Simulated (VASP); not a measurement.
Wanted: the native input for a VASP 6.6.1 run.

```
Task                   : electric field gradients
Functional             : PBE
Potentials or basis    : VASP PAW PBE potentials, release 64 (Rb_sv, Al, F)
Cutoff                 : 520 eV
k mesh                 : 6 × 6 × 3
Occupations            : fermi-dirac, width 0.02 eV
Spin                   : no spin polarisation
Dipole correction      : no
Further INCAR settings : ALGO = Normal; EDIFF = 1e-08; NBANDS = 29
```

The structure of RbAlF4 lies in POSCAR:

```
RbAlF4
1.0
    3.6586000000      0.0000000000      0.0000000000
    0.0000000000      3.6586000000      0.0000000000
    0.0000000000      0.0000000000      6.3061000000
Rb Al F
1 1 4
Direct
    0.5000000000      0.5000000000      0.5000000000
    0.0000000000      0.0000000000      0.0000000000
    0.5000000000      0.0000000000      0.0000000000
    0.0000000000      0.5000000000      0.0000000000
    0.0000000000      0.0000000000      0.2770000000
    0.0000000000      0.0000000000      0.7230000000
```

The input as run:

INCAR

```
SYSTEM = RbAlF4
PREC     = Accurate       ! precision mode
ENCUT    = 520            ! plane-wave cutoff, eV
EDIFF    = 1E-8           ! SCF threshold, eV
ISMEAR   = -1             ! smearing method
SIGMA    = 0.02           ! smearing width, eV
LREAL    = .False.        ! projectors in reciprocal space
LASPH    = .True.         ! aspherical terms in the spheres
NELM     = 100            ! most SCF steps
ALGO     = Normal         ! electronic algorithm
ISIF     = 2              ! what is computed and relaxed
LWAVE    = .False.        ! write WAVECAR
LCHARG   = .False.        ! write CHGCAR
GGA      = PE             ! functional
LEFG     = .True.       
NBANDS   = 29             ! bands
```

KPOINTS

```
regular mesh
0
Gamma
  6 6 3
  0 0 0
```

Potentials or basis: VASP PAW PBE potentials, release 64 (Rb_sv, Al, F).

The run is started by

```bash
$ cat potpaw_PBE.64/Rb_sv/POTCAR potpaw_PBE.64/Al/POTCAR potpaw_PBE.64/F/POTCAR > POTCAR
$ mpirun -np 1 vasp_std > vasp.out
```

Results of the run:

```
Pressure               : 4.5 GPa
Largest force          : 0.743 eV/Å
Band gap on the k mesh : 7.15 eV, indirect (least direct gap 7.61 eV)
```

Caveat: an odd mesh through Γ misses points on the zone boundary, where band edges often lie.

Wall time 41 s on 1 thread of Intel(R) Xeon(R) Platinum 8259CL CPU @ 2.50GHz (Skylake/Cascade Lake), with other jobs on the host, peak memory 0.2 GiB.
